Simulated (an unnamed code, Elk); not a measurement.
## Core levels against volume in SrTiO3

```
CELL_PARAMETERS angstrom
3.90500 0.00000 0.00000
0.00000 3.90500 0.00000
0.00000 0.00000 3.90500
ATOMIC_POSITIONS crystal
Sr 0.00000 0.00000 0.00000
Ti 0.50000 0.50000 0.50000
O 0.00000 0.50000 0.50000
O 0.50000 0.00000 0.50000
O 0.50000 0.50000 0.00000
```

Atoms are numbered in the order listed.

The conventional cell has a = 3.905 Å, b = 3.905 Å, c = 3.905 Å, α = 90.00°, β = 90.00°, γ = 90.00°. Sr (atom 1) has 12 O at 2.76 Å as nearest neighbours. Ti (atom 2) is surrounded by 6 O at 1.95 Å. O (atom 3) is surrounded by 2 Ti at 1.95 Å.

The cell is COD entry 7212245, as deposited and not checked against the literature; nothing was relaxed.

The calculation used Elk 11.2.3 with local patches, DFT, PBE, all-electron APW+lo, Dirac cores, scalar-relativistic bands.

Settings: a Γ-centred 6×6×6 k mesh, Fermi–Dirac smearing of 0.0544 eV, R·Kmax = 8 on the mean sphere radius, lmax = 10, no spin polarisation; local orbitals for empty d or f shells were added to the species files; the unnamed code's LAPW agrees with Elk's plain run of this crystal within 0.15 eV in the gap (where the two part, Elk's levels and gaps are left out).

The cell is scaled evenly. Fractional coordinates are held (clamped ions).

Sphere radii are held at Sr 2.09, Ti 1.92, O 1.44 bohr; cores are solved by the Dirac equation on point nuclei.

Only quantities that a quadratic follows smoothly over the whole series are listed; rougher ones are left out.

```
ln(V/Vcell)  Sr 3d5/2 below the valence top (eV)  Ti 2p3/2 below the valence top (eV)  O 1s below the valence top (eV)
    -0.0619                              118.618                              436.037                          503.943
    -0.0408                              118.703                              436.183                          503.971
    -0.0202                              118.791                              436.325                          504.001
    -0.0101                              118.834                              436.394                          504.016
     0.0000                              118.877                              436.461                          504.030
     0.0100                              118.919                              436.526                          504.044
     0.0392                              119.045                              436.712                          504.083
     0.0583                              119.122                              436.824                          504.103
```

**Question.** Fit the series: how does the valence top move against each core level?

**Answer.** Least-squares fits y = p0 + p1 x + p2 x² to the rows give Sr 3d5/2 below the valence top (eV): p1 = 4.22, p2 = 0.29; Ti 2p3/2 below the valence top (eV): p1 = 6.55, p2 = -5; O 1s below the valence top (eV): p1 = 1.35, p2 = -1.2. Were the core levels fixed on an absolute scale, p1 would be the deformation potential of the valence top; they shift too, and differently on each atom.

**Question.** One run, at ln(V/Vcell) = 0.0198, is withheld. Predict its row.

**Answer.** The fits give 118.960, 436.588, 504.056; the run gave 118.961, 436.589, 504.057.

Wall time with 5 atoms in the input: unnamed code, 46 s, on 2 threads of Arm Neoverse processors. Time covers all that its run computed. The hosts were shared, and the unnamed code was a development build.
